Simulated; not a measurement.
## CdF2: the effect of functional

CdF2:

```
Cd F
1.0
     0.00000    2.69400    2.69400
     2.69400    0.00000    2.69400
     2.69400    2.69400    0.00000
Cd F
1 2
Direct
  0.00000 0.00000 0.00000
  0.75000 0.75000 0.75000
  0.25000 0.25000 0.25000
```

Alike in all runs:

- Program: an electronic-structure code
- Task: band structure
- Potentials or basis: all-electron LAPW, scalar-relativistic
- Basis error allowed: 0.002 eV/atom
- k mesh: 9 × 9 × 9
- Occupations: fermi-dirac, width 0.05 eV
- Spin: no spin polarisation

```tsv
functional	cutoff	gap on the mesh (eV)	pressure (GPa)
PBEsol	293 eV (chosen from the basis error)	?	?
LDA	292 eV (chosen from the basis error)	2.82	-5.7
r2SCAN	293 eV (chosen from the basis error)	3.83	0.0
```

**Question.** What does the run with functional PBEsol give?

**Answer.** gap on the mesh 2.96 eV; pressure -0.2 GPa.

Runs at the PBE level aren't shown here.

Wall-clock times with 3 atoms in the input: LDA band structure, 8.1 s; PBEsol band structure, 8.6 s; r2SCAN band structure, 9.6 s. They ran on 2 threads of Arm Neoverse V2. This isn't a like-for-like benchmark. The hosts were shared with other jobs. The program was a development build.
